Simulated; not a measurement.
## Telling polymorphs of KBiF6 apart by ³⁹K

The numbers come from a DFT calculation (PBE, plane waves and PAW, scalar-relativistic, 420 eV cutoff). Q(³⁹K) = 60.30 mb, I = 3/2. The cells come from the Materials Project (computed, not necessarily observed phases), with the atoms as given. Calculated pressures reach 2 GPa in size and forces 0.4 eV/Å in them. Spin–orbit coupling is left out, which moves gradients at and beside heavy atoms (Bi) by some per cent and at some sites by far more.

**Question.** A calculated ³⁹K parameter set reads: |C_Q| = 0.411 MHz, η = 0.00. Which structure does it belong to?
A. P-4c2, 16 atoms in the cell run; K site: 8 F at 2.63–3.11 Å
B. Ia-3, 32 atoms in the cell run; K site: 6 F at 2.63 Å

**Answer.** A. KBiF6 in P-4c2 gives |C_Q| = 0.411 MHz, η = 0.00; there K has 8 F at 2.63–3.11 Å. KBiF6 in Ia-3 gives |C_Q| = 3.50 MHz, η = 0.00; there K has 6 F at 2.63 Å.

Run times: of two timed runs behind this (inputs of 16 to 32 atoms), the shorter took 26 s of wall time and the longer 66 s, on one thread of Arm Neoverse V2. The hosts were shared with other jobs. The program was a development build.
